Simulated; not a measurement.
Level of theory: DFT PBE, scalar-relativistic, plane waves, PAW. All cells share a 420 eV cutoff and Γ-centred k meshes spaced at most about 0.3 Å⁻¹ (about 0.25 or finer for metals, 2π included). No spin polarisation.

Each guess is relaxed in cell and atoms at zero pressure, on a coarse mesh first where it starts far from rest and then on a converged one. The steps can't lower the symmetry of the start, but it can rise. Energies are static (0 K, no zero-point motion).

Two unrelaxed guesses for YAl2N3:

A.

```yaml
crystal:
  lattice:
    - [2.61742, 1.51117, 3.74564]
    - [-2.61742, 1.51117, 3.74564]
    - [0.00000, -3.02234, 3.74564]
  atoms:
    - { symbol: Y, position: [0.50000, 0.50000, 0.50000] }
    - { symbol: Al, position: [0.80270, 0.80270, 0.80270] }
    - { symbol: Al, position: [0.19730, 0.19730, 0.19730] }
    - { symbol: N, position: [0.50000, 0.50000, 0.00000] }
    - { symbol: N, position: [0.00000, 0.50000, 0.50000] }
    - { symbol: N, position: [0.50000, 0.00000, 0.50000] }
```

B.

```yaml
crystal:
  lattice:
    - [-1.71661, 1.71661, 7.28296]
    - [1.71661, -1.71661, 7.28296]
    - [1.71661, 1.71661, -7.28296]
  atoms:
    - { symbol: Y, position: [0.00000, 0.00000, 0.00000] }
    - { symbol: Al, position: [0.66667, 0.66667, 0.00000] }
    - { symbol: Al, position: [0.33333, 0.33333, 0.00000] }
    - { symbol: N, position: [0.08333, 0.58333, 0.50000] }
    - { symbol: N, position: [0.41667, 0.91667, 0.50000] }
    - { symbol: N, position: [0.75000, 0.25000, 0.50000] }
```

Question: Do they relax into the same structure? If not, which is lower?

Answer: No. B ends lower, by 0.87 eV/atom. A: R-3m at 14.8 Å³/atom → R-3m at 17.5 Å³/atom; B: I-4m2 at 14.3 Å³/atom → I-4m2 at 12.9 Å³/atom. Counting N atoms around Al and Y (those within 1.25 times the shortest such distance or 1.15 times the sum of covalent radii), the end of A has Y 6, Al 3 and the end of B has Y 4, Al 4. End of A. Conventional cell: a = 5.753 Å, c = 10.962 Å. Around Y lie 6 N at 2.47 Å and 2 Al at 2.60 Å; Al has 3 N at 1.83 Å and 1 Y at 2.60 Å; around N lie 2 Al at 1.83 Å and 2 Y at 2.47 Å. End of B. Conventional cell: a = 3.325 Å, c = 14.040 Å. Around Y lie 4 N at 2.22 Å; around Al lie 4 N at 1.94–1.96 Å; N on a site of symmetry 2mm is surrounded by 2 Al at 1.96 Å and 2 Y at 2.22 Å; 1 more site not described.

Ends held by symmetry can be saddle points. Neither end is the lowest form computed: that has Y and Al ordered on wurtzite sites, space group Cmc2_1 (No. 36), is reached from a Materials Project cell and lies 189 meV/atom below the better end. Some types were kept out of the candidates beforehand, so the set may lack a known form.
